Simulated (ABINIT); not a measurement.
AlAs:

```
As Al
1.0
     0.00000    2.83040    2.83040
     2.83040    0.00000    2.83040
     2.83040    2.83040    0.00000
As Al
1 1
Direct
  0.75000 0.75000 0.75000
  0.00000 0.00000 0.00000
```

Program: ABINIT 10.8.3 (patched build). Alike in all runs: no spin polarisation; cell as given.

Problem. Order these runs on this cell by their band gap on the k mesh, lowest first.
A. level r2SCAN; potentials or basis JTH PAW PBE v2.0; k mesh 8 × 8 × 8; cutoff (eV) 490; smearing fermi-dirac 0.05 eV; fine-grid cutoff 979.61 eV
B. level PBE-EpsX; potentials or basis SPMS NC PBE v1.0; k mesh 6 × 6 × 6; cutoff (eV) 816; smearing fixed; most SCF steps 60; thinning of the exchange mesh (fockdownsampling) 2 × 2 × 2; dielectric constant that sets the share 9.62163
C. level PBE; potentials or basis PseudoDojo NC SR PBE v0.4.1 standard; k mesh 6 × 6 × 6; cutoff (eV) 1088; smearing fermi-dirac 0.05 eV

Solution. C (1.44 eV), A (1.80 eV), B (2.11 eV).

Caveats: exact exchange is summed on a coarse mesh, which widens gaps by tenths of an eV (some runs).

A k mesh can miss the band edges.

Wall-clock times with 2 atoms in the input: PBE single point, 8.8 s on 4 MPI ranks of Arm Neoverse V2; r2SCAN band structure, 2.9 min on one thread of Intel Xeon Platinum 8488C (Sapphire Rapids); PBE-EpsX single point, 8.5 min on 4 MPI ranks of Arm Neoverse V2. This isn't a like-for-like benchmark. The hosts were shared with other jobs, which can slow a run.
